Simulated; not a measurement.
Wanted: the native input for a run.

```
Task                                : band structure
Functional                          : revPBE
Potentials or basis                 : built-in PAW
Cutoff                              : 420 eV (not typed: the program's choice for these potentials)
k mesh                              : 4 × 4 × 5
Occupations                         : fermi-dirac, width 0.05 eV
Spin                                : no spin polarisation
Path                                : [["G", "X", "M", "G", "Z", "R", "A", "Z"], ["X", "R"], ["M", "A"]]
Points for each segment of the path : 10
```

WO3:

```xyz
8
Lattice="5.3031 0.0000 0.0000 0.0000 5.3031 0.0000 0.0000 0.0000 3.9348" Properties=species:S:1:pos:R:3 pbc="T T T"
W     0.0000    2.6515    0.2613
W     2.6515    0.0000    3.6735
O     0.0000    2.6515    1.9910
O     2.6515    0.0000    1.9438
O     1.3258    1.3258    0.0000
O     3.9773    1.3258    0.0000
O     3.9773    3.9773    0.0000
O     1.3258    3.9773    0.0000
```

One way to write it, as run:

input.yaml

```yaml
crystal:
  lattice:
    - [5.3031, 0.0, 0.0]
    - [0.0, 5.3031, 0.0]
    - [0.0, 0.0, 3.9348]
  atoms:
    - { symbol: W, position: [0.0, 0.5, 0.0664] }
    - { symbol: W, position: [0.5, 0.0, 0.9336] }
    - { symbol: O, position: [0.0, 0.5, 0.506] }
    - { symbol: O, position: [0.5, 0.0, 0.494] }
    - { symbol: O, position: [0.25, 0.25, 0.0] }
    - { symbol: O, position: [0.75, 0.25, 0.0] }
    - { symbol: O, position: [0.75, 0.75, 0.0] }
    - { symbol: O, position: [0.25, 0.75, 0.0] }
hamiltonian:
  xc: revpbe
  pseudopotentials: { kind: paw }
kpoints:
  mp_grid: { grid: [4, 4, 5] }
  band_path:
    path:
      - [[0.0, 0.0, 0.0], [0.0, 0.5, 0.0], [0.5, 0.5, 0.0], [0.0, 0.0, 0.0], [0.0, 0.0, 0.5], [0.0, 0.5, 0.5], [0.5, 0.5, 0.5], [0.0, 0.0, 0.5]]
      - [[0.0, 0.5, 0.0], [0.0, 0.5, 0.5]]
      - [[0.5, 0.5, 0.0], [0.5, 0.5, 0.5]]
    npoints: 10
scf:
  occupations: { method: fermi_dirac, width: 0.05 }
  n_extra_bands: 20
output:
  forces: true
  stress: true
  eigenvalues: true
  fatbands: false
```

Potentials or basis: built-in PAW.

Command:

```bash
$ dft run input.yaml --threads 4 --pin off --max-ram 11264MiB --backend cpu --events-out ev --progress --plain --runs-dir out
```

It gave:

```yaml
Pressure: 10.2 GPa
Largest_force: 1.048 eV/Å
Band_gap_on_the_k_mesh: 0.67 eV, indirect (least direct gap 0.68 eV)
Band_gap_along_the_path: 0.67 eV, indirect (least direct gap 0.68 eV)
```

Caveat: the pressure holds a Pulay correction of +0.6 GPa for the finite cutoff; spin-orbit coupling is left out, which moves the levels of the heavy elements; the cell was measured hot, at 1200 K; the PAW data sets come from PBE, with cores solved anew for the run's functional, which leaves a small shift of forces and pressure; forces of over 1 eV/Å show positions far from the minimum, so gaps and moduli don't describe the material at rest.

Run time: 4.2 s on 4 threads of AMD EPYC 7R43 64-Core Processor (Zen 3), with other jobs on the host, peak memory 0.61 GiB.
